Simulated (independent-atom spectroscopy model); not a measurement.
## Microprobe k-ratios of Ca₃Al₂N₄

Material: Ca₃Al₂N₄, density 3.193 g/cm³ (from a DFT-relaxed cell). Simulated microprobe data: single-scattering Monte Carlo (8000 tracks, Dirac elastic cross sections, Joy-Luo stopping), k-ratios against notional pure-element standards, absorption on the way out, no fluorescence or Coster-Kronig feeding. H to Be give no line. Absorption of lines under 1 keV comes from tables that are poor there, so their k-ratios are uncertain by tens of per cent; lines near an edge of the matrix are ill-defined too.

Input settings:

```yaml
task: "epma"
elements: ["Ca", "Al", "N"]
counts: [3, 2, 4]
density: 3.193   # g/cm^3
beam_energy: 15.0   # keV
take_off_angle: 40   # deg
```

Beam 15 keV at normal incidence, take-off angle 40°.

```csv
line,mass share (%),k-ratio,k / mass fraction,escaping fraction,mean depth (nm)
Ca Kα,52.2,0.493,0.94,0.95,490
Al Kα,23.4,0.182,0.78,0.72,560
N Kα,24.3,0.0299,0.12,0.06,610
```

Run: 0.89 s of CPU time on 1 thread of Intel(R) Xeon(R) Processor @ 2.60GHz (shared host), peak memory 0.87 GiB. The time includes the standards where they had not yet been cached.
